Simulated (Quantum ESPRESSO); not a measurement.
# Au (Fm-3m) in Quantum ESPRESSO: further runs, part 2 of 2

Quantum ESPRESSO 7.5. The steps go on from the part before.

## 3. Band structure, PW91, spin-orbit coupling, no magnetisation

Contents of pw.in:

```
&CONTROL
  calculation = 'scf'
  prefix = 'pwscf'
  outdir = './tmp'
  pseudo_dir = './pseudo'
  tprnfor = .true.
  tstress = .true.
  disk_io = 'low'
/
&SYSTEM
  ibrav = 0
  nat = 1
  ntyp = 1
  ecutwfc = 47
  ecutrho = 466
  nbnd = 22
  input_dft = 'pw91'
  occupations = 'smearing'
  smearing = 'fd'
  degauss = 0.00183747
  noncolin = .true.
  lspinorb = .true.
/
&ELECTRONS
  conv_thr = 2d-10
  electron_maxstep = 120
  mixing_beta = 0.5
/
ATOMIC_SPECIES
Au   196.9666 Au.upf
CELL_PARAMETERS angstrom
   0.0000000000    2.0350000000    2.0350000000
   2.0350000000    0.0000000000    2.0350000000
   2.0350000000    2.0350000000    0.0000000000
ATOMIC_POSITIONS crystal
Au     0.0000000000    0.0000000000    0.0000000000
K_POINTS automatic
11 11 11 0 0 0
```

Contents of bands.in:

```
&CONTROL
  calculation = 'bands'
  prefix = 'pwscf'
  outdir = './tmp'
  pseudo_dir = './pseudo'
  disk_io = 'low'
  verbosity = 'high'
/
&SYSTEM
  ibrav = 0
  nat = 1
  ntyp = 1
  ecutwfc = 47
  ecutrho = 466
  nbnd = 22
  input_dft = 'pw91'
  occupations = 'smearing'
  smearing = 'fd'
  degauss = 0.00183747
  noncolin = .true.
  lspinorb = .true.
/
&ELECTRONS
  conv_thr = 1d-08
  electron_maxstep = 120
  mixing_beta = 0.5
  diago_full_acc = .true.
/
ATOMIC_SPECIES
Au   196.9666 Au.upf
CELL_PARAMETERS angstrom
   0.0000000000    2.0350000000    2.0350000000
   2.0350000000    0.0000000000    2.0350000000
   2.0350000000    2.0350000000    0.0000000000
ATOMIC_POSITIONS crystal
Au     0.0000000000    0.0000000000    0.0000000000
K_POINTS crystal
60
 0.0000000000  0.0000000000  0.0000000000 1
 0.0625000000  0.0000000000  0.0625000000 1
 0.1250000000  0.0000000000  0.1250000000 1
 0.1875000000  0.0000000000  0.1875000000 1
 0.2500000000  0.0000000000  0.2500000000 1
 0.3125000000  0.0000000000  0.3125000000 1
 0.3750000000  0.0000000000  0.3750000000 1
 0.4375000000  0.0000000000  0.4375000000 1
 0.5000000000  0.0000000000  0.5000000000 1
 0.5000000000  0.0625000000  0.5625000000 1
 0.5000000000  0.1250000000  0.6250000000 1
 0.5000000000  0.1875000000  0.6875000000 1
 0.5000000000  0.2500000000  0.7500000000 1
 0.4375000000  0.3125000000  0.7500000000 1
 0.3750000000  0.3750000000  0.7500000000 1
 0.3375000000  0.3375000000  0.6750000000 1
 0.3000000000  0.3000000000  0.6000000000 1
 0.2625000000  0.2625000000  0.5250000000 1
 0.2250000000  0.2250000000  0.4500000000 1
 0.1875000000  0.1875000000  0.3750000000 1
 0.1500000000  0.1500000000  0.3000000000 1
 0.1125000000  0.1125000000  0.2250000000 1
 0.0750000000  0.0750000000  0.1500000000 1
 0.0375000000  0.0375000000  0.0750000000 1
 0.0000000000  0.0000000000  0.0000000000 1
 0.0625000000  0.0625000000  0.0625000000 1
 0.1250000000  0.1250000000  0.1250000000 1
 0.1875000000  0.1875000000  0.1875000000 1
 0.2500000000  0.2500000000  0.2500000000 1
 0.3125000000  0.3125000000  0.3125000000 1
 0.3750000000  0.3750000000  0.3750000000 1
 0.4375000000  0.4375000000  0.4375000000 1
 0.5000000000  0.5000000000  0.5000000000 1
 0.5250000000  0.4500000000  0.5250000000 1
 0.5500000000  0.4000000000  0.5500000000 1
 0.5750000000  0.3500000000  0.5750000000 1
 0.6000000000  0.3000000000  0.6000000000 1
 0.6250000000  0.2500000000  0.6250000000 1
 0.5833333333  0.2500000000  0.6666666667 1
 0.5416666667  0.2500000000  0.7083333333 1
 0.5000000000  0.2500000000  0.7500000000 1
 0.5000000000  0.2857142857  0.7142857143 1
 0.5000000000  0.3214285714  0.6785714286 1
 0.5000000000  0.3571428571  0.6428571429 1
 0.5000000000  0.3928571429  0.6071428571 1
 0.5000000000  0.4285714286  0.5714285714 1
 0.5000000000  0.4642857143  0.5357142857 1
 0.5000000000  0.5000000000  0.5000000000 1
 0.4821428571  0.4821428571  0.5357142857 1
 0.4642857143  0.4642857143  0.5714285714 1
 0.4464285714  0.4464285714  0.6071428571 1
 0.4285714286  0.4285714286  0.6428571429 1
 0.4107142857  0.4107142857  0.6785714286 1
 0.3928571429  0.3928571429  0.7142857143 1
 0.3750000000  0.3750000000  0.7500000000 1
 0.6250000000  0.2500000000  0.6250000000 1
 0.5937500000  0.1875000000  0.5937500000 1
 0.5625000000  0.1250000000  0.5625000000 1
 0.5312500000  0.0625000000  0.5312500000 1
 0.5000000000  0.0000000000  0.5000000000 1
```

Potentials or basis: PSlibrary FR PAW PBE.

Started as:

```sh
> OMP_NUM_THREADS=1 pw.x -in pw.in > pw.out
> OMP_NUM_THREADS=1 pw.x -in bands.in > bands.out
```

Results (log left out):

```yaml
Free_energy: -10682.6679 eV
Pressure: 10.7 GPa
Band_gap_on_the_k_mesh: none (metal or under the smearing width)
```

Levels at the corners of the path, in eV from the Fermi level:
| point | band 8 | band 9 | band 10 | band 11 | band 12 | band 13 |
| --- | --- | --- | --- | --- | --- | --- |
| Γ | -4.23 | -3.00 | -3.00 | -3.00 | -3.00 | 15.43 |
| X | -2.07 | -1.05 | -1.05 | 0.77 | 0.77 | 5.83 |
| W | -3.23 | -1.63 | -1.63 | 4.76 | 4.76 | 5.59 |
| K | -2.99 | -1.94 | -1.94 | 3.80 | 3.80 | 4.62 |
| Γ | -4.23 | -3.00 | -3.00 | -3.00 | -3.00 | 15.43 |
| L | -2.34 | -1.63 | -1.63 | -1.15 | -1.15 | 3.14 |
| U | -2.99 | -1.94 | -1.94 | 3.80 | 3.80 | 4.62 |
| W | -3.23 | -1.63 | -1.63 | 4.76 | 4.76 | 5.59 |
| L | -2.34 | -1.63 | -1.63 | -1.15 | -1.15 | 3.14 |
| K | -2.99 | -1.94 | -1.94 | 3.80 | 3.80 | 4.62 |
| U | -2.99 | -1.94 | -1.94 | 3.80 | 3.80 | 4.62 |
| X | -2.07 | -1.05 | -1.05 | 0.77 | 0.77 | 5.83 |

Caveat: the potentials were made for another functional, which shifts forces and pressure.

## 4. Single point, BEEF-vdW, 15.84 Å³/atom

Contents of pw.in:

```
&CONTROL
  calculation = 'scf'
  prefix = 'pwscf'
  outdir = './tmp'
  pseudo_dir = './pseudo'
  tprnfor = .true.
  tstress = .true.
  disk_io = 'nowf'
/
&SYSTEM
  ibrav = 0
  nat = 1
  ntyp = 1
  ecutwfc = 76
  nbnd = 16
  input_dft = 'beef-vdw'
  occupations = 'smearing'
  smearing = 'fd'
  degauss = 0.00367493
/
&ELECTRONS
  conv_thr = 2d-10
  electron_maxstep = 120
  mixing_beta = 0.5
/
ATOMIC_SPECIES
Au   196.9666 Au.upf
CELL_PARAMETERS angstrom
   0.0000000000    1.9934577312    1.9934577312
   1.9934577312    0.0000000000    1.9934577312
   1.9934577312    1.9934577312    0.0000000000
ATOMIC_POSITIONS crystal
Au     0.0000000000    0.0000000000    0.0000000000
K_POINTS automatic
11 11 11 0 0 0
```

Potentials or basis: PseudoDojo 0.4.1 SR PBE standard.

Started as:

```sh
> OMP_NUM_THREADS=1 pw.x -in pw.in > pw.out
```

Hardware: 1 thread of AMD EPYC 7B13 (Zen 3), shared host.

It converged, with:

* Free energy: -4055.1736 eV
* Pressure: 29.6 GPa
* Band gap on the k mesh: none (metal or under the smearing width)

Caveat: the potentials were made for another functional, which shifts forces and pressure.

## 5. Single point, BEEF-vdW, 16.18 Å³/atom

pw.in: that of step 4 with these lines changed.

```diff
@@ -28,5 +28,5 @@
 CELL_PARAMETERS angstrom
-   0.0000000000    1.9934577312    1.9934577312
-   1.9934577312    0.0000000000    1.9934577312
-   1.9934577312    1.9934577312    0.0000000000
+   0.0000000000    2.0074966285    2.0074966285
+   2.0074966285    0.0000000000    2.0074966285
+   2.0074966285    2.0074966285    0.0000000000
 ATOMIC_POSITIONS crystal
```

Started as:

```sh
> OMP_NUM_THREADS=1 pw.x -in pw.in > pw.out
```

Hardware: 1 thread of AMD EPYC 7B13 (Zen 3), shared host.

Results (log left out):

```
Free energy            : -4055.2301 eV
Pressure               : 24.1 GPa
Band gap on the k mesh : none (metal or under the smearing width)
```

Caveat: the potentials were made for another functional, which shifts forces and pressure.

## 6. Single point, BEEF-vdW, 16.52 Å³/atom

pw.in: that of step 5 with these lines changed.

```diff
@@ -28,5 +28,5 @@
 CELL_PARAMETERS angstrom
-   0.0000000000    2.0074966285    2.0074966285
-   2.0074966285    0.0000000000    2.0074966285
-   2.0074966285    2.0074966285    0.0000000000
+   0.0000000000    2.0213418704    2.0213418704
+   2.0213418704    0.0000000000    2.0213418704
+   2.0213418704    2.0213418704    0.0000000000
 ATOMIC_POSITIONS crystal
```

Potentials or basis: PseudoDojo 0.4.1 SR PBE standard.

Started as:

```sh
> OMP_NUM_THREADS=1 pw.x -in pw.in > pw.out
```

The run converged. Its results:

```yaml
Free_energy: -4055.2757 eV
Pressure: 19.3 GPa
Band_gap_on_the_k_mesh: none (metal or under the smearing width)
```

Caveat: the potentials were made for another functional, which shifts forces and pressure.

## 7. Single point, BEEF-vdW, 16.85 Å³/atom

pw.in: that of step 6 with these lines changed.

```diff
@@ -28,5 +28,5 @@
 CELL_PARAMETERS angstrom
-   0.0000000000    2.0213418704    2.0213418704
-   2.0213418704    0.0000000000    2.0213418704
-   2.0213418704    2.0213418704    0.0000000000
+   0.0000000000    2.0350000000    2.0350000000
+   2.0350000000    0.0000000000    2.0350000000
+   2.0350000000    2.0350000000    0.0000000000
 ATOMIC_POSITIONS crystal
```

Started as:

```sh
> OMP_NUM_THREADS=1 pw.x -in pw.in > pw.out
```

The run converged. Its results:

```yaml
Free_energy: -4055.3207 eV
Pressure: 15.1 GPa
Band_gap_on_the_k_mesh: none (metal or under the smearing width)
```

Caveat: the potentials were made for another functional, which shifts forces and pressure.

## 8. Single point, BEEF-vdW, 17.19 Å³/atom

pw.in: that of step 7 with these lines changed.

```diff
@@ -28,5 +28,5 @@
 CELL_PARAMETERS angstrom
-   0.0000000000    2.0350000000    2.0350000000
-   2.0350000000    0.0000000000    2.0350000000
-   2.0350000000    2.0350000000    0.0000000000
+   0.0000000000    2.0484772140    2.0484772140
+   2.0484772140    0.0000000000    2.0484772140
+   2.0484772140    2.0484772140    0.0000000000
 ATOMIC_POSITIONS crystal
```

Started as:

```sh
> OMP_NUM_THREADS=1 pw.x -in pw.in > pw.out
```

Hardware: 1 thread of AMD EPYC 7B13 (Zen 3), shared host.

It converged, with:

```
Free energy            : -4055.3484 eV
Pressure               : 11.3 GPa
Band gap on the k mesh : none (metal or under the smearing width)
```

Caveat: the potentials were made for another functional, which shifts forces and pressure.

## 9. Single point, BEEF-vdW, 17.53 Å³/atom

pw.in: that of step 8 with these lines changed.

```diff
@@ -28,5 +28,5 @@
 CELL_PARAMETERS angstrom
-   0.0000000000    2.0484772140    2.0484772140
-   2.0484772140    0.0000000000    2.0484772140
-   2.0484772140    2.0484772140    0.0000000000
+   0.0000000000    2.0617793868    2.0617793868
+   2.0617793868    0.0000000000    2.0617793868
+   2.0617793868    2.0617793868    0.0000000000
 ATOMIC_POSITIONS crystal
```

Potentials or basis: PseudoDojo 0.4.1 SR PBE standard.

Started as:

```sh
> OMP_NUM_THREADS=1 pw.x -in pw.in > pw.out
```

The run converged. Its results:

```yaml
Free_energy: -4055.3686 eV
Pressure: 7.9 GPa
Band_gap_on_the_k_mesh: none (metal or under the smearing width)
```

Caveat: the potentials were made for another functional, which shifts forces and pressure.

## 10. Single point, BEEF-vdW, 17.87 Å³/atom

pw.in: that of step 9 with these lines changed.

```diff
@@ -28,5 +28,5 @@
 CELL_PARAMETERS angstrom
-   0.0000000000    2.0617793868    2.0617793868
-   2.0617793868    0.0000000000    2.0617793868
-   2.0617793868    2.0617793868    0.0000000000
+   0.0000000000    2.0749120936    2.0749120936
+   2.0749120936    0.0000000000    2.0749120936
+   2.0749120936    2.0749120936    0.0000000000
 ATOMIC_POSITIONS crystal
```

Started as:

```sh
> OMP_NUM_THREADS=1 pw.x -in pw.in > pw.out
```

Results (log left out):

```yaml
Free_energy: -4055.3821 eV
Pressure: 5.0 GPa
Band_gap_on_the_k_mesh: none (metal or under the smearing width)
```

Caveat: the potentials were made for another functional, which shifts forces and pressure.

## 11. Equation of state, BEEF-vdW

Potentials or basis: PseudoDojo 0.4.1 SR PBE standard.

No new run: the results of the series are fitted here.

Results:

```yaml
Equilibrium_volume: "18.09 Å³/atom (rough: see the caveat)"
Bulk_modulus: 252 GPa (rough)
```

Energy against volume, from the lowest point:
```
volume (Å³/atom)  energy (meV/atom)
          15.843             208.48
          16.181             151.99
          16.518             106.36
          16.855              61.41
          17.192              33.71
          17.529              13.54
          17.866               0.00
```

Caveat: the potentials were made for another functional, which shifts forces and pressure; the fit is doubtful: noisy points or a state that changes with volume; the minimum lies near or beyond the end of the volumes run. Spin-orbit coupling is left out, which matters for the levels of Au.

## 12. The runs side by side

```csv
task,level,potentials or basis,spin,cutoff (eV),smearing,dos occupations,mixing mode,other keys,gap on the mesh (eV),pressure (GPa)
projected density of states,PBE,PseudoDojo 0.4 FR PBE standard,"SOC, no magnetisation",1347,fermi-dirac 0.05 eV,tetrahedra_opt,TF,ecut_scale = 1.3; mixing_mode = TF,none,9.4
band structure,PW91,PSlibrary FR PAW PBE,"SOC, no magnetisation",639,fermi-dirac 0.025 eV,-,-,-,none,10.7
equation of state,BEEF-vdW,PseudoDojo 0.4.1 SR PBE standard,off,1034,fermi-dirac 0.05 eV,-,-,-,-,-
```

Alike in all rows: cell as given; k mesh 11 × 11 × 11.

Caveats: the potentials were made for another functional, which shifts forces and pressure (some runs); the fit is doubtful: noisy points or a state that changes with volume (some runs); the minimum lies near or beyond the end of the volumes run (some runs).

Total energies depend on the potentials used, so only differences within one code and one set of settings carry meaning.
